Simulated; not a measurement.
**A free layer of ZrCl2**

One table from this session's results is given with a row withheld; the runs are named, their logs left out.

Program: an electronic-structure code. Level of theory: DFT PBE+D3(BJ), scalar-relativistic, plane waves, PAW. These are calculated values, not measurements.

2 further runs of the same task are left out: 2 set aside as unsound or not needed.

## The structure to begin with

The structure is hexagonal, space group P-6m2 (No. 187). Conventional cell: a = 3.376 Å, b = 3.376 Å, c = 32.847 Å, α = 90.00°, β = 90.00°, γ = 120.00°. Cl (site symmetry 3m) has 3 Zr at 2.60 Å as nearest neighbours. Around Zr (site symmetry -6m2) lie 6 Cl at 2.60 Å.

Structure file:

```
CELL_PARAMETERS angstrom
3.37642 0.00000 0.00000
-1.68821 2.92406 0.00000
0.00000 0.00000 32.84692
ATOMIC_POSITIONS crystal
Cl 0.33333 0.66667 0.44766
Zr 0.66667 0.33333 0.50000
Cl 0.33333 0.66667 0.55234
```

The sheet was relaxed beforehand at this level: -6348.5689 eV a cell, gap on the mesh 0.96 eV, ionisation potential 4.01 eV, electron affinity 3.05 eV.

Set-up of the first run:

The input, input.yaml:

```yaml
crystal:
  lattice:
    - [3.3764154271, 0.0, 0.0]
    - [-1.6882077136, 2.9825427643, 0.0]
    - [0.0, 0.0, 32.8469168351]
  atoms:
    - { symbol: Cl, position: [0.3333333333, 0.6666666667, 0.4476595172] }
    - { symbol: Zr, position: [0.6666666667, 0.3333333333, 0.5] }
    - { symbol: Cl, position: [0.3333333333, 0.6666666667, 0.5523404828] }
  periodic: [true, true, false]
basis:
  ecutwfc: 420
kpoints:
  mp_grid: { grid: [9, 9, 1] }
  band_path:
    path:
      - [0, 0, 0]
      - [0.5, 0, 0]
      - [0.333333333333, 0.333333333333, 0]
      - [0, 0, 0]
    npoints: 8
hamiltonian:
  xc: pbe
  dispersion: d3bj
scf:
  occupations: { method: gaussian, width: 0.02 }
output:
  forces: true
  stress: true
  eigenvalues: true
relax:
  adjacent_minimum: "off"
  f_tol: 0.01
  max_steps: 40
```

Among the steps run: Strain along y, x held: +2 %; -2 % Strain along y, x held; +5 % Strain along y, x held.

One of the session's tables, all rows but one given; the rest of the session is left out.

It belongs to the step «The sheet under strain along y, x held». 

```
strain (%)  energy (meV/cell)  thickness (Å)
        -2               11.2          3.467
         0                0.0          3.438
        +2                  ?              ?
        +5               60.1          3.366
```

Q: Estimate the row for strain (%) = +2 from the others.

Worked estimate for «energy (meV/cell)». A straight line through the neighbours (0, 0.0) and (5, 60.1) gives 0.0 + (60.1 − 0.0) × (2 − 0) / (5 − 0) = 24.0; a parabola fitted to 3 rows on both sides gives 8.9.

The run gave: energy (meV/cell): 10.3; thickness (Å): 3.410. In «energy (meV/cell)» the line misses by +13.7 and the parabola by -1.4.

To keep in mind: Warnings in the runs' records: stress scf threshold loose, structure snapped to symmetry.

Wall times with 3 atoms in the input, where recorded: PBE+D3(BJ) single point (4 runs), 14 s each; PBE+D3(BJ) cell relaxation (2 runs), 31 to 53 s each; PBE+D3(BJ) relaxation (3 runs), 54 to 64 s each. They ran on one thread of Arm Neoverse V1 (where recorded). The times give a sense of scale, and aren't a controlled comparison. Some hosts were shared with other jobs. The program was a development build.
